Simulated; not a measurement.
## Convergence notes, G0W0 on Na₂Te (Fm-3m)

A 3-atom cell of Na₂Te (Fm-3m) from a materials database, relaxed with r2SCAN; one-shot G0W0 without spin-orbit coupling. No spin polarisation and no zero-point or thermal motion.

```
CELL_PARAMETERS angstrom
0.00000 3.63909 3.63909
3.63909 0.00000 3.63909
3.63909 3.63909 0.00000
ATOMIC_POSITIONS crystal
Na 0.25000 0.25000 0.25000
Na 0.75000 0.75000 0.75000
Te 0.00000 0.00000 0.00000
```

Gaps are read over the mesh points alone. G0W0 here is at a finite number of bands, screening cutoff and k mesh, not at the basis limit.

| start | potentials | frequency model | mesh | empty bands | screening cutoff (eV) | Kohn-Sham gap (eV) | G0W0 gap (eV) |
| --- | --- | --- | --- | --- | --- | --- | --- |
| r2SCAN | PAW | contour deformation | 4×4×4 | 287 | 120 | 2.67 | 3.78 |
| r2SCAN | PAW | contour deformation | 4×4×4 | 714 | 220 | 2.67 | 3.83 |
| r2SCAN | PAW | contour deformation | 4×4×4 | 1312 | 300 | 2.67 | 3.85 |
| HSE06 | PAW | contour deformation | 4×4×4 | 714 | 220 | 2.89 | 3.95 |
| PBE | PAW | contour deformation | 4×4×4 | 714 | 220 | 2.08 | 3.46 |
| PBE0 | PAW | contour deformation | 4×4×4 | 714 | 220 | 3.53 | 4.18 |
| r2SCAN | PAW | Godby-Needs pole | 4×4×4 | 714 | 220 | 2.67 | 3.85 |
| r2SCAN | PAW | contour deformation | 6×6×6 | 156 | 80 | 2.67 | 3.71 |
| r2SCAN | norm-conserving | contour deformation | 4×4×4 | 714 | 220 | 2.67 | 3.84 |

The quasiparticle gap on this mesh is 3.85 eV (direct at Γ), against 2.67 eV from r2SCAN: +1.18 eV. Renormalisation factors Z lie between 0.76 and 0.82.

Raising bands and cutoff together moves the gap by +0.05 eV (120 to 220 eV), then +0.02 eV (220 to 300 eV); the last step is small, which bounds nothing strictly. Starting from HSE06 (2.89 eV against r2SCAN's 2.67 eV) gives 3.95 eV, +0.12 eV from G0W0@r2SCAN at the same screening cutoff. Starting from PBE (2.08 eV against r2SCAN's 2.67 eV) gives 3.46 eV, -0.37 eV from G0W0@r2SCAN at the same screening cutoff. Starting from PBE0 (3.53 eV against r2SCAN's 2.67 eV) gives 4.18 eV, +0.35 eV from G0W0@r2SCAN at the same screening cutoff. The Godby-Needs plasmon pole differs from contour deformation by +0.02 eV. Norm-conserving potentials (wave cutoff 1250 eV against 500 eV) shift the quasiparticle gap by +0.01 eV and the r2SCAN gap by 0.00 eV. r2SCAN runs take a wave cutoff of 500 eV.

Run times: 9 timed runs behind this (inputs of 3 atoms) needed 14 to 75 s of wall time each (median 22 s), on one NVIDIA H100 GPU, with 2 threads of AMD EPYC 7R13 (Zen 3). The hosts were shared, and the program was a development build.
